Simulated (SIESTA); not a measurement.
The system is CuO (Tenorite).

```
Cu O
1.0
     2.34185   -1.71130    0.00000
     2.34185    1.71130    0.00000
    -0.85003    0.00000    5.05787
Cu O
2 2
Direct
  0.50000 0.00000 0.50000
  0.00000 0.50000 0.00000
  0.41840 0.58160 0.75000
  0.58160 0.41840 0.25000
```

| Item | Value |
| --- | --- |
| Program | SIESTA 5.4.2 |
| Task | single point |
| Functional | PBE |
| Potentials or basis | PseudoDojo 0.4 standard (PBE files) |
| Basis | DZP (energy shift 0.003 Ry; two zetas on semicore shells) |
| Grid cutoff | 800 Ry |
| Energy shift | 0.003 Ry |
| k mesh | 10 × 10 × 5 |
| Occupations | fermi-dirac, width 0.05 eV |
| Spin | no spin polarisation |

On this cell: pressure 7.0 GPa; largest force 0.096 eV/Å; band gap on the k mesh none (metal or under the smearing width).

The same run follows on a disturbed copy (atoms moved at random, drawn with an rms of 0.05 Å):

```
Cu O
1.0
     2.34185   -1.71130    0.00000
     2.34185    1.71130    0.00000
    -0.85003    0.00000    5.05787
Cu O
2 2
Direct
  0.50631 0.99109 0.50005
  0.99695 0.51187 0.00777
  0.41258 0.58217 0.75430
  0.57936 0.40935 0.25162
```

Problem. What does the disturbed cell give?

Solution. The energy (extrapolated to zero smearing) moves by +3.9 meV/atom; pressure 6.7 GPa; largest force 0.444 eV/Å; band gap on the k mesh none (metal or under the smearing width).

Forces in eV/Å, atoms in the order of the input:
```
Cu  -0.039  0.137  0.421
Cu  -0.192  0.049 -0.344
O    0.089 -0.236 -0.122
O    0.141  0.050  0.045
```

Stress tensor (GPa, compression positive):
```
 7.64 -0.23 -2.49
-0.23  5.88 -0.52
-2.49 -0.52  6.63
```

Caveats: short orbitals over semicore shells can move pressures by several GPa; the basis of atomic orbitals isn't converged, which shifts pressures, moduli and gaps; the run has no spin polarisation; semilocal functionals often make such compounds metallic where correlation or magnetic order opens a gap, which also shifts bond lengths.

Cost: of two timed runs behind this (PBE single point; inputs of 4 atoms), the shorter took 64 s of wall time and the longer 70 s, on one thread of Arm Neoverse V1. Launch command: `siesta CuO.fdf > CuO.out 2>&1`. The hosts were shared, so the times are rough.
